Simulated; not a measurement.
# Calculated coordination and 71Ga quadrupole coupling for LaGa₆

Cell: a computed structure from the Materials Project (it need not be an observed phase), atoms as given.

Space group P4/nbm:1 (No. 125); a = 6.0606, c = 7.6973 Å.

| site | Wyckoff | site symmetry | x | y | z |
| --- | --- | --- | --- | --- | --- |
| La | 2c | -42m | 0.0000 | 0.5000 | 0.0000 |
| Ga3 | 4g | 4.. | 0.5000 | 0.5000 | 0.1609 |
| Ga7 | 8m | ..m | 0.2175 | 0.7175 | 0.3441 |

One atom of each set is listed.

All values are calculated (DFT, PBE, plane waves and PAW, scalar-relativistic, 420 eV cutoff, Γ-centred 5×5×4 k-points, Fermi–Dirac smearing 0.05 eV), not measured.

Q(71Ga) = 107.0 mb.

Q: Rank these Ga sites by |C_Q|, smallest first.
A. Ga3: 5 Ga at 2.48–2.58 Å
B. Ga7: 3 Ga at 2.46–2.58 Å; also 4 Ga at 3.06 Å, 1 La at 3.24 Å

A: A (0.717 MHz, η = 0.00), B (23.4 MHz, η = 0.47).

An axis of threefold or higher order runs through Ga3, so V_zz lies along it and η is zero. At Ga7 V_zz points along its shortest bond, to Ga (within 1°).

The run finds no gap above 0.1 eV (a metal, or nearly one), so the gradients can move by 10 % or more with the k-mesh.

Time and hardware: the run behind this (14 atoms in its input) took 19 s of wall time on one thread of AMD EPYC 9R45 (Zen 5). Launch command: `dft run input.yaml --threads 1 --pin off --max-ram 2560MiB --backend cpu --events-out ev --progress --plain --runs-dir out`. The host was shared, and the program was a development build.
